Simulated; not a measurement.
The system is LaCu5.

```
La Cu
1.0
     5.12846    0.00000    0.00000
    -2.56423    4.44138    0.00000
     0.00000    0.00000    4.07358
La Cu
1 5
Direct
  0.00000 0.00000 0.00000
  0.50000 0.50000 0.50000
  0.50000 0.00000 0.50000
  0.66667 0.33333 0.00000
  0.33333 0.66667 0.00000
  0.00000 0.50000 0.50000
```

The cell comes from a database or a generator and needn't be the stable form of this composition.

```yaml
Program: an electronic-structure code
Task: single point
Functional: PBE
Potentials_or_basis: built-in PAW
Cutoff: "420 eV (not typed: the program's choice for these potentials)"
k_mesh: 6 × 6 × 7
Occupations: fermi-dirac, width 0.05 eV
Spin: no spin polarisation
```

On this cell: pressure 3.8 GPa; largest force under 0.003 eV/Å; band gap on the k mesh none (metal or under the smearing width).

The same run follows on a disturbed copy (atoms moved at random, drawn with an rms of 0.05 Å):

```
La Cu
1.0
     5.12846    0.00000    0.00000
    -2.56423    4.44138    0.00000
     0.00000    0.00000    4.07358
La Cu
1 5
Direct
  0.00144 0.00580 0.01694
  0.49826 0.50253 0.49050
  0.50581 0.00391 0.50080
  0.66802 0.33070 0.99065
  0.31954 0.65471 0.99975
  0.01104 0.51221 0.50707
```

Q: What changes?

A: The energy (extrapolated to zero smearing) moves by +8.2 meV/atom; pressure 4.0 GPa; largest force 0.504 eV/Å; band gap on the k mesh none (metal or under the smearing width).

Forces in eV/Å, atoms in the order of the input:
```
La  -0.014 -0.330 -0.050
Cu   0.249 -0.056  0.190
Cu  -0.043 -0.006 -0.084
Cu  -0.054  0.223  0.228
Cu   0.222  0.423 -0.038
Cu  -0.359 -0.253 -0.247
```

Stress tensor (GPa, compression positive):
```
 4.08 -0.08  0.11
-0.08  4.24  0.02
 0.11  0.02  3.72
```

Of two timed runs behind this (PBE single point; inputs of 6 atoms), the shorter took 8.4 s of wall time and the longer 47 s, on 2 threads of Arm Neoverse V1. Launch command: `dft run input.yaml --threads 2 --pin off --max-ram 5120MiB --backend cpu --events-out ev --progress --plain --runs-dir out`. The hosts were shared, and the program was a development build.
